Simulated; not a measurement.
# Computed properties of Cs₃Bi

```
Cs Bi
1.0
     0.00000    4.69659    4.69659
     4.69659    0.00000    4.69659
     4.69659    4.69659    0.00000
Cs Bi
3 1
Cartesian
  2.3483 2.3483 2.3483
  7.0449 7.0449 7.0449
  4.6966 4.6966 4.6966
  0.0000 0.0000 0.0000
```

Atoms are numbered in the order listed.

Conventional cell: a = 9.393 Å, b = 9.393 Å, c = 9.393 Å, α = 90.00°, β = 90.00°, γ = 90.00°. Around Cs (atom 1) lie 4 Cs at 4.07 Å and 4 Bi at 4.07 Å. Cs (atom 3) has 8 Cs at 4.07 Å as nearest neighbours. Bi (atom 4) is surrounded by 8 Cs at 4.07 Å.

The cell is the one relaxed in the Materials Project (mp-635413), not relaxed further here; entries there can be hypothetical.

No spin–orbit coupling, which matters for the heavy atoms here.

All numbers are computed: DFT, r2SCAN, all-electron LAPW, scalar-relativistic; DFT, r2SCAN, PAW with the program's default frozen-core files, scalar-relativistic.

For LAPW: a Γ-centred 8×8×8 k mesh, Fermi–Dirac smearing of 0.03 eV, basis error target 0.5 meV/atom, no spin polarisation. PAW takes a cutoff of 500 eV at this cell (files made with PBE, cores remade for this functional). The runs share mesh, smearing and spin set-up. Values come from LAPW unless marked.

```yaml
Smallest_direct_gap_on_the_path: 1.15 eV
Pressure_at_this_cell: -0.08 GPa
Volume_per_atom: 51.80 Å³
```

Problem. Löwdin charges (with 0.42 e of the cell spilling out of the atomic basis, so their sizes and signs hang on that basis): what does the calculation give?

Solution. Cs1 0.67, Cs3 0.78, Bi4 -1.71 e.

Problem. Band gap: what does the calculation give?

Solution. 0.78 eV, indirect from X (0.5, 0, 0.5) to Γ.

Problem. Bader charges (from the PAW run): what does the calculation give?

Solution. Cs1 +0.61, Cs3 +0.67, Bi4 -1.89 e.

Of two timed runs behind this (inputs of 4 atoms), the shorter needed 49 s of wall time and the longer 52 s, on one thread of Intel Xeon 6975P-C (Granite Rapids). Launch command: `dft run input.yaml --threads 1 --pin off --max-ram 4096MiB --backend cpu --events-out ev --progress --plain --runs-dir out`. The hosts were shared, and the program was a development build.
